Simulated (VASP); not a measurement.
**BiO under changes of volume**

One of the cells (22.063 Å³/atom); the others are scaled copies at fixed shape and fractional positions:

```
Bi O
1.0
     2.01314    1.16229    3.14301
    -2.01314    1.16229    3.14301
     0.00000   -2.32458    3.14301
Bi O
1 1
Cartesian
  0.0000 0.0000 0.0686
  0.0000 0.0000 2.5244
```

The cell comes from a database or a generator and needn't be the stable form of this composition.

- Program: VASP 6.6.1
- Functional: PBEsol
- Potentials or basis: VASP PAW PBE potentials, release 64 (Bi_d, O)
- Cutoff: 520 eV
- k mesh: 8 × 8 × 8
- Occupations: fermi-dirac, width 0.05 eV
- Spin: no spin polarisation

```tsv
volume (Å³/atom)	energy over the lowest point (meV/atom)	pressure (GPa)	largest force (eV/Å)
20.332	4.30	2.4	0.008
20.765	0.00	0.5	0.018
21.197	0.81	-1.3	0.027
22.063	15.53	-4.3	0.044
22.495	28.55	-5.6	0.051
22.928	?	?	?
```

Task: What does the run at 22.928 Å³/atom give?

Result: Energy over the lowest point 44.80 meV/atom; pressure -6.7 GPa; largest force 0.058 eV/Å.

Worked out: A Birch-Murnaghan fit of order 3 (a polynomial in V^(-2/3)) to the other rows has its minimum at 20.91 Å³/atom with B0 = V·E''(V) = 87 GPa and B' = 4.4 at fixed shape and positions, which overstates the stiffness. It gives 44.85 meV/atom at 22.928 Å³/atom, against the run's 44.80, and -dE/dV = -6.6 GPa, against -6.7.

Energies are extrapolated to zero smearing.

Caveats: the PAW data sets were made with another functional, which shifts forces and pressure a little; an odd number of electrons without spin polarisation forces a metal; a magnetic or distorted state may lie lower.

Run times: 6 timed runs behind this (PBEsol equation of state; inputs of 2 atoms) took 37 to 57 s of wall time each (median 45 s), on one MPI rank of Intel Xeon Platinum 8259CL (Skylake/Cascade Lake). Launch command: `mpirun -np 1 vasp_std > vasp.out`. The hosts were shared with other jobs.
